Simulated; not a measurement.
A run of the program:

File input.yaml:

```yaml
crystal:
  lattice:
    - [2.4153734936, 0.0, 0.0]
    - [1.2012560615, 2.3586740141, 0.0]
    - [0.0072576999, -0.0001609533, 4.2730867543]
  atoms:
    - { symbol: Fe, position: [0.13699537, 0.22948466, 0.2499991], spin: 3.0 }
    - { symbol: Fe, position: [0.86300463, 0.77051534, 0.7500009], spin: 3.0 }
kpoints:
  mp_grid: { grid: [12, 11, 6] }
scf:
  occupations: { method: fermi_dirac, width: 0.05 }
hamiltonian:
  xc: pbesol
  pseudopotentials: { kind: all_electron, lapw: { basis_error: 0.001 } }
magnetization:
  spin_polarized: true
output:
  forces: true
  stress: true
  eigenvalues: true
  populations: true
```

Potentials or basis: all-electron LAPW, scalar-relativistic.

Command:

```bash
$ dft run input.yaml --threads 2 --pin off --max-ram 6144MiB --backend cpu --events-out ev --progress --plain --runs-dir out
```

Hardware: 2 threads of Arm Neoverse V2 (shared host).

Q: How long does it take, and how much memory?

A: It took 80 s on 2 threads of Arm Neoverse V2, with other jobs on the host, peak memory 1.3 GiB. Counts: scf iterations 8, plane waves 333, k points 398, bands 23.
